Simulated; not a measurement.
## FePt3: a workflow

Level of theory: DFT, PBE, scalar-relativistic, collinear spin; plane waves to 420 eV with PAW datasets, 10×10×5 k-mesh, Gaussian smearing of 0.05 eV; PAW files: the program's generated set soft_2.

The chain of runs began from a cell as deposited in COD, expanded in volume.

The first cell:

```yaml
crystal:
  lattice:
    - [3.87684, 0.00000, 0.00000]
    - [0.00000, 3.87684, 0.00000]
    - [0.00000, 0.00000, 3.87684]
  atoms:
    - { symbol: Fe, position: [0.00000, 0.00000, 0.00000] }
    - { symbol: Pt, position: [0.00000, 0.50000, 0.50000] }
    - { symbol: Pt, position: [0.50000, 0.00000, 0.50000] }
    - { symbol: Pt, position: [0.50000, 0.50000, 0.00000] }
```

Starting moments (μB, in the order of the atoms): 2.5, 0.0, 0.0, 0.0.

The first steps of the search for zero pressure:

| run | level | k-mesh | kind | V (Å³/atom) | P (GPa) | gap on the mesh (eV) | largest moment (μB) |
| --- | --- | --- | --- | --- | --- | --- | --- |
| 1 | PBE | 10×10×10 | fixed cell | 14.57 | 6.4 | metal | 3.28 |

(1) At which volume does PBE reach zero pressure?

Answer:

(1) 14.89 Å³/atom, about 2.2 % over the start.

The steps that followed:

| run | level | k-mesh | kind | V (Å³/atom) | P (GPa) | E − E(final) (meV/atom) | gap on the mesh (eV) | largest moment (μB) |
| --- | --- | --- | --- | --- | --- | --- | --- | --- |
| 2 | PBE | 10×10×10 | fixed cell | 15.19 | -3.3 | 21.2 | metal | 3.34 |
| 3 | PBE | 10×10×10 | fixed cell | 14.96 | 0.0 | 18.7 | metal | 3.32 |
| 4 | PBE | 10×10×5 | shape and atoms relaxed, volume fixed, new magnetic order | 14.96 | -1.1 | 0.3 | metal | 3.32 |
| 5 | PBE | 10×10×5 | shape and atoms relaxed, volume fixed, new magnetic order | 14.85 | 0.6 | 0.1 | metal | 3.31 |
| 6 | PBE | 10×10×5 | shape and atoms relaxed, volume fixed, new magnetic order | 14.89 | 0.0 | 0.0 | metal | 3.31 |

Cell and atoms are those of this level's equilibrium.

The final structure (symmetry read at 0.01 Å). Symmetry: P4/mmm, No. 123, tetragonal system. Conventional cell: a = 3.912 Å, b = 3.912 Å, c = 3.892 Å, α = 90.00°, β = 90.00°, γ = 90.00°. Fe (site symmetry 4/mmm) is surrounded by 12 Pt at 2.76 to 2.77 Å. Pt (site symmetry 4/mmm) is surrounded by 8 Pt at 2.76 Å and 4 Fe at 2.77 Å. Pt (site symmetry mmm) has 4 Fe at 2.76 Å and 8 Pt at 2.76 to 2.77 Å as nearest neighbours. (Neighbours are counted to 15 % beyond the shortest distance.)

| atom | site | symmetry | x | y | z |
| --- | --- | --- | --- | --- | --- |
| Fe | 1a | 4/mmm | 0.0000 | 0.0000 | 0.0000 |
| Pt | 1c | 4/mmm | 0.5000 | 0.5000 | 0.0000 |
| Pt | 2e | mmm. | 0.5000 | 0.0000 | 0.5000 |

Among 6 magnetic starts the lowest energy, to 0.5 meV/atom, came from: antiferromagnetic, doubled cell, propagation vector (0, 1/2, 1/2). The next state (antiferromagnetic, doubled cell, propagation vector (0, 0, 1/2)) lies 4.6 meV/atom higher. At the final geometry the gap, band path included, is zero (metallic) and the site spin moments are Fe 3.31, -3.31 μB. The equation of state gives B0 = 227 GPa and B0′ = 5.2. Against the elements' standard states, run alike and uncorrected, the formation energy is -0.22 eV/atom. The runs in the table took roughly 17 core-minutes.

For elements this heavy, spin–orbit coupling would shift levels and gaps; it isn't included here. The run wasn't fully tested for a lower electronic state. Site moments are of spin, integrated over atomic spheres.
